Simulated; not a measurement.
CaHBr:

```
Br Ca H
1.0
     3.85800    0.00000    0.00000
     0.00000    3.85800    0.00000
     0.00000    0.00000    7.91100
Br Ca H
2 2 2
Direct
  0.50000 0.00000 0.33000
  0.00000 0.50000 0.67000
  0.50000 0.00000 0.86000
  0.00000 0.50000 0.14000
  0.50000 0.50000 0.00000
  0.00000 0.00000 0.00000
```

Base run:

```yaml
Program: an electronic-structure code
Functional: LDA
Potentials_or_basis: built-in PAW
Cutoff: "420 eV (not typed: the program's choice for these potentials)"
k_mesh: 7 × 7 × 4
Occupations: fermi-dirac, width 0.05 eV
Spin: no spin polarisation
```

Its results: band gap on the k mesh 3.55 eV, indirect (least direct gap 3.81 eV); pressure -2.6 GPa; largest force 1.115 eV/Å.

Q: The run is repeated on the same cell with these changes: functional from LDA to PBE. What comes out?

A: Band gap on the k mesh 3.80 eV, indirect (least direct gap 4.08 eV); pressure 1.4 GPa; largest force 1.141 eV/Å.

PBE binds less tightly than LDA, so the same cell stands under more pressure.

Caveats: the k mesh misses the band edges, so the gap on the mesh is wider than the one along the path; forces of over 1 eV/Å show positions far from the minimum, so gaps and moduli don't describe the material at rest; the PAW data sets come from PBE, with cores solved anew for the run's functional, which leaves a small shift of forces and pressure (some runs).

Wall times with 6 atoms in the input: PBE band structure, 22 s; LDA band structure, 28 s. They ran on 2 threads of Intel Xeon at 2.5 GHz (Skylake/Cascade Lake). Launch command: `dft run input.yaml --threads 2 --pin off --max-ram 5632MiB --backend cpu --events-out ev --progress --plain --runs-dir out`. Each time covers all that its run computed. The hosts were shared with other jobs. The program was a development build.
